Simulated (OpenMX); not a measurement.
# C (R-3m) in OpenMX: further runs

The runs below take C through single point, with LDA.

Program: OpenMX 3.8.5. These are calculated values, not measurements. Logs are shortened: lines on timing, memory, paths and dates and some standing lists are left out, and cuts for length are marked.

## (1) The undisturbed crystal

The structure is trigonal, space group R-3m (No. 166). Conventional cell: a = 2.466 Å, b = 2.466 Å, c = 24.848 Å, α = 90.00°, β = 90.00°, γ = 120.00°. C (site symmetry 3m) has 3 C at 1.42 Å as nearest neighbours. Around C (site symmetry 3m) lie 3 C at 1.42 Å.

This isn't the form of C at room conditions, which is graphite.

## (2) Single point, LDA (strain xz of 0.01 (engineering), atoms clamped)

Input file C.dat:

```
System.CurrrentDirectory             ./
System.Name                          C
DATA.PATH                            ./DFT_DATA13
level.of.stdout                      1
level.of.fileout                     0
Species.Number                       1
<Definition.of.Atomic.Species
  C   C5.0-s2p2d1            C_CA13
Definition.of.Atomic.Species>

Atoms.Number                         4
Atoms.SpeciesAndCoordinates.Unit     Ang
<Atoms.SpeciesAndCoordinates
    1  C     0.0108303160    0.0000000000    2.1660632067   2.000  2.000
    2  C     0.0936577484    0.0000000001   18.7315496746   2.000  2.000
    3  C     0.0305814781    0.0000000000    6.1162956311   2.000  2.000
    4  C     0.1134089105    0.0000000001   22.6817820990   2.000  2.000
Atoms.SpeciesAndCoordinates>

Atoms.UnitVectors.Unit               Ang
<Atoms.UnitVectors
     1.2746011730    0.7119814801    8.2887810424
    -1.1917750220    0.7119814801    8.2764491614
     0.0414130755   -1.4239629601    8.2826151019
Atoms.UnitVectors>

scf.XcType                           LDA
scf.SpinPolarization                 off
scf.ElectronicTemperature            580.226
scf.energycutoff                     300.0
scf.maxIter                          100
scf.EigenvalueSolver                 band
scf.Kgrid                            12 12 12
scf.Mixing.Type                      rmm-diisk
scf.Init.Mixing.Weight               0.1
scf.Min.Mixing.Weight                0.001
scf.Max.Mixing.Weight                0.1
scf.Mixing.History                   25
scf.Mixing.StartPulay                8
scf.criterion                        1.0e-8
scf.stress.tensor                    on
MD.Type                              nomd
scf.eigen.lib                        elpa1
scf.lapack.dste                      dstevx
scf.Ngrid                            21 21 21
```

Potentials or basis: OpenMX 2013 LDA set, C5.0-s2p2d1, fixed grid of 21 × 21 × 21 points.

Launch:

```sh
openmx C.dat -nt 1 > C.std
```

C.out:

```text
Required cutoff energy (Ryd) for 3D-grids = 269.1377
      Used cutoff energy (Ryd) for 3D-grids = 268.7449, 269.5405, 269.1277
  Num. of grids of a-, b-, and c-axes = 21, 21, 21

  Num.Grid1.    21
  Num.Grid2.    21
  Num.Grid3.    21

  Cell_Volume =    294.443791514399 (Bohr^3)
  GridVol     =      0.031793952221 (Bohr^3)
  Cell vectors (bohr) of the grid cell (gtv)
    gtv_a =  0.114697474366,  0.064069043159,  0.745882140451
    gtv_b = -0.107244201505,  0.064069043159,  0.744772432069
    gtv_c =  0.003726636430, -0.128138086308,  0.745327286260
    |gtv_a| =  0.757364192684
    |gtv_b| =  0.755176890945
    |gtv_c| =  0.756271129044

***********************************************************

***********************************************************
                  SCF history at MD= 1
***********************************************************

   SCF=   1  NormRD=  1.000000000000  Uele= -6.111457726635
   SCF=   2  NormRD=  0.774312242667  Uele= -6.260765016186
   SCF=   3  NormRD=  0.689461954429  Uele= -6.373280721038
   SCF=   4  NormRD=  0.614197657914  Uele= -6.471358242775
   SCF=   5  NormRD=  0.547401615715  Uele= -6.556889775652
   SCF=   6  NormRD=  0.488090590976  Uele= -6.631497579108
   SCF=   7  NormRD=  0.435395415978  Uele= -6.696599368221
   SCF=   8  NormRD=  0.388549211509  Uele= -6.753433659502
   SCF=   9  NormRD=  0.020304167846  Uele= -7.163775511609
   SCF=  10  NormRD=  0.002459442848  Uele= -7.148792727997
   SCF=  11  NormRD=  0.001807293555  Uele= -7.151859276931
   SCF=  12  NormRD=  0.000202540707  Uele= -7.151871719367
   SCF=  13  NormRD=  0.000045897468  Uele= -7.151971607027
   SCF=  14  NormRD=  0.000020318036  Uele= -7.151953185155
   SCF=  15  NormRD=  0.000004990197  Uele= -7.151939946315
   SCF=  16  NormRD=  0.000000813612  Uele= -7.151930895761
   SCF=  17  NormRD=  0.000000174574  Uele= -7.151929557866
   SCF=  18  NormRD=  0.000000035042  Uele= -7.151929260849
   SCF=  19  NormRD=  0.000000005968  Uele= -7.151929199121
   SCF=  20  NormRD=  0.000000000132  Uele= -7.151929186810
   SCF=  21  NormRD=  0.000000000013  Uele= -7.151929186526

***********************************************************
        Total energy (Hartree) at MD = 1
***********************************************************

  Uele.         -7.151929186526

  Ukin.         16.310408941695
  UH0.        -296.838720002461
  UH1.           0.079144458210
  Una.         -11.228576317065
  Unl.          -2.021637744363
  Uxc0.         -3.837377598831
  Uxc1.         -3.837377598831
  Ucore.       278.032229525001
  Uhub.          0.000000000000
  Ucs.           0.000000000000
  Uzs.           0.000000000000
  Uzo.           0.000000000000
  Uef.           0.000000000000
  UvdW           0.000000000000
  Utot.        -23.341906336646

  Note:
[... 19 lines left out ...]
  (see also PRB 72, 045121(2005) for the energy contributions)

  Chemical potential (Hartree)      -0.083843081729

***********************************************************
           Eigenvalues (Hartree) of SCF KS-eq.
***********************************************************

   Chemical Potential (Hatree) =  -0.08384308172850
   Number of States            =  15.99999999999997
   Eigenvalues
              Up-spin           Down-spin

   kloop=0
   k1=  -0.45833 k2=  -0.45833 k3=  -0.45833

    1   -0.83229516276767  -0.83229516276767
    2   -0.83157198402223  -0.83157198402223
    3   -0.37876785161178  -0.37876785161178
    4   -0.36860377489318  -0.36860377489318
    5   -0.23509312665430  -0.23509312665430
    6   -0.23508745835624  -0.23508745835624
[... 8 lines left out ...]
   15    0.37818544296194   0.37818544296194
   16    0.37907821734887   0.37907821734887
   [... 36 higher levels ...]

   kloop=1
   k1=  -0.45833 k2=  -0.45833 k3=  -0.37500

    1   -0.82627744866412  -0.82627744866412
    2   -0.82553277043203  -0.82553277043203
    3   -0.37174622919442  -0.37174622919442
    4   -0.36116070359450  -0.36116070359450
    5   -0.25821504784874  -0.25821504784874
    6   -0.25802218784646  -0.25802218784646
[... 8 lines left out ...]
   15    0.38040879421618   0.38040879421618
   16    0.38073670366660   0.38073670366660
   [... 36 higher levels ...]

   [... 861 further k-points ...]

   kloop=863
   k1=  -0.04167 k2=   0.45833 k3=   0.45834

    1   -0.63869697032700  -0.63869697032700
    2   -0.63796817962745  -0.63796817962745
    3   -0.60403786313360  -0.60403786313360
    4   -0.60350502522861  -0.60350502522861
    5   -0.35729780846226  -0.35729780846226
    6   -0.35699751299160  -0.35699751299160
[... 8 lines left out ...]
   15    0.56224152827137   0.56224152827137
   16    0.59098574773771   0.59098574773771
   [... 36 higher levels ...]

***********************************************************
                   Mulliken populations
***********************************************************

  Total spin moment (muB)   0.000000000

                    Up spin      Down spin     Sum           Diff
      1    C      2.000159008  2.000159008   4.000318016   0.000000000
      2    C      1.999840992  1.999840992   3.999681984   0.000000000
      3    C      1.999840992  1.999840992   3.999681984   0.000000000
      4    C      2.000159008  2.000159008   4.000318016   0.000000000

 Sum of MulP: up   =     8.00000 down          =     8.00000
              total=    16.00000 ideal(neutral)=    16.00000

  Decomposed Mulliken populations

    1    C          Up spin      Down spin     Sum           Diff
            multiple
  s           0    0.540435160  0.540435160   1.080870319   0.000000000
   sum over m      0.540435160  0.540435160   1.080870319   0.000000000
  s           1    0.008701607  0.008701607   0.017403213   0.000000000
   sum over m      0.008701607  0.008701607   0.017403213   0.000000000
   sum over m+mul  0.549136766  0.549136766   1.098273532   0.000000000
  px          0    0.439538120  0.439538120   0.879076240   0.000000000
  py          0    0.439537052  0.439537052   0.879074105   0.000000000
  pz          0    0.478390512  0.478390512   0.956781024   0.000000000
   sum over m      1.357465684  1.357465684   2.714931369   0.000000000
  px          1    0.012596922  0.012596922   0.025193843   0.000000000
  py          1    0.012598819  0.012598819   0.025197638   0.000000000
  pz          1   -0.005021574 -0.005021574  -0.010043148   0.000000000
   sum over m      0.020174166  0.020174166   0.040348333   0.000000000
   sum over m+mul  1.377639851  1.377639851   2.755279702   0.000000000
  d3z^2-r^2   0    0.003112658  0.003112658   0.006225316   0.000000000
  dx^2-y^2    0    0.021961560  0.021961560   0.043923120   0.000000000
  dxy         0    0.021961875  0.021961875   0.043923750   0.000000000
  dxz         0    0.013172648  0.013172648   0.026345296   0.000000000
  dyz         0    0.013173650  0.013173650   0.026347301   0.000000000
   sum over m      0.073382391  0.073382391   0.146764783   0.000000000
   sum over m+mul  0.073382391  0.073382391   0.146764783   0.000000000

    2    C          Up spin      Down spin     Sum           Diff
            multiple
  s           0    0.540545178  0.540545178   1.081090357   0.000000000
   sum over m      0.540545178  0.540545178   1.081090357   0.000000000
  s           1    0.008698044  0.008698044   0.017396088   0.000000000
   sum over m      0.008698044  0.008698044   0.017396088   0.000000000
   sum over m+mul  0.549243222  0.549243222   1.098486445   0.000000000
  px          0    0.439423148  0.439423148   0.878846295   0.000000000
  py          0    0.439421042  0.439421042   0.878842083   0.000000000
  pz          0    0.478277751  0.478277751   0.956555501   0.000000000
   sum over m      1.357121940  1.357121940   2.714243880   0.000000000
  px          1    0.012622058  0.012622058   0.025244115   0.000000000
  py          1    0.012623879  0.012623879   0.025247758   0.000000000
  pz          1   -0.005118002 -0.005118002  -0.010236004   0.000000000
   sum over m      0.020127935  0.020127935   0.040255869   0.000000000
   sum over m+mul  1.377249875  1.377249875   2.754499749   0.000000000
  d3z^2-r^2   0    0.003109351  0.003109351   0.006218701   0.000000000
  dx^2-y^2    0    0.021964614  0.021964614   0.043929229   0.000000000
  dxy         0    0.021964913  0.021964913   0.043929826   0.000000000
  dxz         0    0.013154017  0.013154017   0.026308034   0.000000000
  dyz         0    0.013155000  0.013155000   0.026310000   0.000000000
   sum over m      0.073347895  0.073347895   0.146695790   0.000000000
   sum over m+mul  0.073347895  0.073347895   0.146695790   0.000000000

    3    C          Up spin      Down spin     Sum           Diff
            multiple
  s           0    0.540545178  0.540545178   1.081090357   0.000000000
   sum over m      0.540545178  0.540545178   1.081090357   0.000000000
  s           1    0.008698044  0.008698044   0.017396088   0.000000000
   sum over m      0.008698044  0.008698044   0.017396088   0.000000000
   sum over m+mul  0.549243222  0.549243222   1.098486445   0.000000000
  px          0    0.439423148  0.439423148   0.878846295   0.000000000
  py          0    0.439421042  0.439421042   0.878842083   0.000000000
  pz          0    0.478277751  0.478277751   0.956555501   0.000000000
   sum over m      1.357121940  1.357121940   2.714243880   0.000000000
  px          1    0.012622058  0.012622058   0.025244115   0.000000000
  py          1    0.012623879  0.012623879   0.025247758   0.000000000
  pz          1   -0.005118002 -0.005118002  -0.010236004   0.000000000
   sum over m      0.020127935  0.020127935   0.040255869   0.000000000
   sum over m+mul  1.377249875  1.377249875   2.754499749   0.000000000
  d3z^2-r^2   0    0.003109351  0.003109351   0.006218701   0.000000000
  dx^2-y^2    0    0.021964614  0.021964614   0.043929229   0.000000000
  dxy         0    0.021964913  0.021964913   0.043929826   0.000000000
  dxz         0    0.013154017  0.013154017   0.026308034   0.000000000
  dyz         0    0.013155000  0.013155000   0.026310000   0.000000000
   sum over m      0.073347895  0.073347895   0.146695790   0.000000000
   sum over m+mul  0.073347895  0.073347895   0.146695790   0.000000000

    4    C          Up spin      Down spin     Sum           Diff
            multiple
  s           0    0.540435160  0.540435160   1.080870319   0.000000000
   sum over m      0.540435160  0.540435160   1.080870319   0.000000000
  s           1    0.008701607  0.008701607   0.017403213   0.000000000
   sum over m      0.008701607  0.008701607   0.017403213   0.000000000
   sum over m+mul  0.549136766  0.549136766   1.098273532   0.000000000
  px          0    0.439538120  0.439538120   0.879076240   0.000000000
  py          0    0.439537052  0.439537052   0.879074105   0.000000000
  pz          0    0.478390512  0.478390512   0.956781024   0.000000000
   sum over m      1.357465684  1.357465684   2.714931369   0.000000000
  px          1    0.012596922  0.012596922   0.025193843   0.000000000
  py          1    0.012598819  0.012598819   0.025197638   0.000000000
  pz          1   -0.005021574 -0.005021574  -0.010043148   0.000000000
   sum over m      0.020174166  0.020174166   0.040348333   0.000000000
   sum over m+mul  1.377639851  1.377639851   2.755279702   0.000000000
  d3z^2-r^2   0    0.003112658  0.003112658   0.006225316   0.000000000
  dx^2-y^2    0    0.021961560  0.021961560   0.043923120   0.000000000
  dxy         0    0.021961875  0.021961875   0.043923750   0.000000000
  dxz         0    0.013172648  0.013172648   0.026345296   0.000000000
  dyz         0    0.013173650  0.013173650   0.026347301   0.000000000
   sum over m      0.073382391  0.073382391   0.146764783   0.000000000
   sum over m+mul  0.073382391  0.073382391   0.146764783   0.000000000

***********************************************************
       xyz-coordinates (Ang) and forces (Hartree/Bohr)
***********************************************************

<coordinates.forces
  4
    1     C     0.01083   0.00000   2.16606  -0.000008557363  0.000151450091  0.003879737788
    2     C     0.09366   0.00000  18.73155   0.000010199106 -0.000157638463  0.003353218480
    3     C     0.03058   0.00000   6.11630  -0.000010199107  0.000157638463 -0.003353218480
    4     C     0.11341   0.00000  22.68178   0.000008557363 -0.000151450091 -0.003879737788
coordinates.forces>

***********************************************************
       Fractional coordinates of the final structure
***********************************************************

     1      C     0.08717307998694   0.08717308001209   0.08717308000564
     2      C     0.75385006002651   0.75385005998719   0.75385005998957
     3      C     0.24614993997349   0.24614994001281   0.24614994001043
     4      C     0.91282692001306   0.91282691998791   0.91282691999436
```

Wall time 2.3 min (1 thread of Arm Neoverse V1, shared host); peak memory 0.23 GiB.

What came out:

| Item | Value |
| --- | --- |
| Free energy | -635.1666 eV |
| Pressure | -0.1 GPa |
| Largest force | 0.200 eV/Å |

Forces in eV/Å, atoms in the order of the input:
```
C    0.000  0.008  0.200
C    0.001 -0.008  0.172
C   -0.001  0.008 -0.172
C    0.000 -0.008 -0.200
```

Caveat: the shifted mesh misses Γ and other band edges, so no gap is listed; the basis of atomic orbitals isn't converged, which shifts pressures, moduli and gaps.

## (3) Single point, LDA (strain xz of -0.01 (engineering), atoms clamped)

C.dat, as its differences from that of step 2:

```diff
@@ -13,6 +13,6 @@
 <Atoms.SpeciesAndCoordinates
-    1  C     0.0108303160    0.0000000000    2.1660632067   2.000  2.000
-    2  C     0.0936577484    0.0000000001   18.7315496746   2.000  2.000
-    3  C     0.0305814781    0.0000000000    6.1162956311   2.000  2.000
-    4  C     0.1134089105    0.0000000001   22.6817820990   2.000  2.000
+    1  C    -0.0108303160    0.0000000000    2.1660632067   2.000  2.000
+    2  C    -0.0936577484    0.0000000001   18.7315496746   2.000  2.000
+    3  C    -0.0305814781    0.0000000000    6.1162956311   2.000  2.000
+    4  C    -0.1134089105    0.0000000001   22.6817820990   2.000  2.000
 Atoms.SpeciesAndCoordinates>
@@ -21,5 +21,5 @@
 <Atoms.UnitVectors
-     1.2746011730    0.7119814801    8.2887810424
-    -1.1917750220    0.7119814801    8.2764491614
-     0.0414130755   -1.4239629601    8.2826151019
+     1.1917750220    0.7119814801    8.2764491614
+    -1.2746011730    0.7119814801    8.2887810424
+    -0.0414130755   -1.4239629601    8.2826151019
 Atoms.UnitVectors>
```

Potentials or basis: OpenMX 2013 LDA set, C5.0-s2p2d1, fixed grid of 21 × 21 × 21 points.

Launch:

```sh
openmx C.dat -nt 1 > C.std
```

Run time: 2.2 min. Hardware: 1 thread of Arm Neoverse V1, shared host; peak memory 0.23 GiB.

It converged, with:

* Free energy: -635.1666 eV
* Pressure: -0.1 GPa
* Largest force: 0.200 eV/Å

Forces on the atoms (eV/Å):
```
C    0.000  0.008  0.200
C   -0.001 -0.008  0.172
C    0.001  0.008 -0.172
C    0.000 -0.008 -0.200
```

Caveat: the shifted mesh misses Γ and other band edges, so no gap is listed; the basis of atomic orbitals isn't converged, which shifts pressures, moduli and gaps.

## (4) Single point, LDA (strain xy of 0.01 (engineering), atoms clamped)

C.dat, as its differences from that of step 3:

```diff
@@ -13,6 +13,6 @@
 <Atoms.SpeciesAndCoordinates
-    1  C    -0.0108303160    0.0000000000    2.1660632067   2.000  2.000
-    2  C    -0.0936577484    0.0000000001   18.7315496746   2.000  2.000
-    3  C    -0.0305814781    0.0000000000    6.1162956311   2.000  2.000
-    4  C    -0.1134089105    0.0000000001   22.6817820990   2.000  2.000
+    1  C     0.0000000000    0.0000000000    2.1660632067   2.000  2.000
+    2  C     0.0000000000    0.0000000001   18.7315496746   2.000  2.000
+    3  C     0.0000000000    0.0000000000    6.1162956311   2.000  2.000
+    4  C     0.0000000000    0.0000000001   22.6817820990   2.000  2.000
 Atoms.SpeciesAndCoordinates>
@@ -21,5 +21,5 @@
 <Atoms.UnitVectors
-     1.1917750220    0.7119814801    8.2764491614
-    -1.2746011730    0.7119814801    8.2887810424
-    -0.0414130755   -1.4239629601    8.2826151019
+     1.2367480049    0.7181474206    8.2826151019
+    -1.2296281901    0.7058155396    8.2826151019
+    -0.0071198148   -1.4239629601    8.2826151019
 Atoms.UnitVectors>
```

Launch:

```sh
openmx C.dat -nt 1 > C.std
```

It took 2.4 min on 1 thread of Arm Neoverse V1, shared host; peak memory 0.23 GiB.

It converged, with:

```
Free energy   : -635.1619 eV
Pressure      : -0.1 GPa
Largest force : 0.231 eV/Å
```

Forces in eV/Å, atoms in the order of the input:
```
C    0.117  0.004  0.199
C   -0.117 -0.005  0.172
C    0.117  0.005 -0.172
C   -0.117 -0.004 -0.199
```

Caveat: the shifted mesh misses Γ and other band edges, so no gap is listed; the basis of atomic orbitals isn't converged, which shifts pressures, moduli and gaps.

## (5) Single point, LDA (strain xy of -0.01 (engineering), atoms clamped)

C.dat, as its differences from that of step 4:

```diff
@@ -21,5 +21,5 @@
 <Atoms.UnitVectors
-     1.2367480049    0.7181474206    8.2826151019
-    -1.2296281901    0.7058155396    8.2826151019
-    -0.0071198148   -1.4239629601    8.2826151019
+     1.2296281901    0.7058155396    8.2826151019
+    -1.2367480049    0.7181474206    8.2826151019
+     0.0071198148   -1.4239629601    8.2826151019
 Atoms.UnitVectors>
```

Launch:

```sh
openmx C.dat -nt 1 > C.std
```

Wall time 2.3 min (1 thread of Arm Neoverse V1, shared host); peak memory 0.23 GiB.

It converged, with:

```yaml
Free_energy: -635.1619 eV
Pressure: -0.1 GPa
Largest_force: 0.231 eV/Å
```

Forces on the atoms (eV/Å):
```
C   -0.117  0.004  0.199
C    0.117 -0.005  0.172
C   -0.117  0.005 -0.172
C    0.117 -0.004 -0.199
```

Caveat: the shifted mesh misses Γ and other band edges, so no gap is listed; the basis of atomic orbitals isn't converged, which shifts pressures, moduli and gaps.

## (6) The runs side by side

```tsv
cell	pressure (GPa)	largest force (eV/Å)
strain xz of 0.01 (engineering), atoms clamped	-0.1	0.20
strain xz of -0.01 (engineering), atoms clamped	-0.1	0.20
strain xy of 0.01 (engineering), atoms clamped	-0.1	0.23
strain xy of -0.01 (engineering), atoms clamped	-0.1	0.23
```

Alike in all rows: task single point; level LDA; potentials or basis OpenMX 2013 LDA set, C5.0-s2p2d1, fixed grid of 21 × 21 × 21 points; no spin polarisation; k mesh 12 × 12 × 12, shifted; smearing fermi-dirac 0.05 eV; other keys scf.Init.Mixing.Weight = 0.1; scf.Max.Mixing.Weight = 0.1; ….

Caveats: the shifted mesh misses Γ and other band edges, so no gap is listed; the basis of atomic orbitals isn't converged, which shifts pressures, moduli and gaps.

Absolute energies hang on the potentials; compare differences alone.
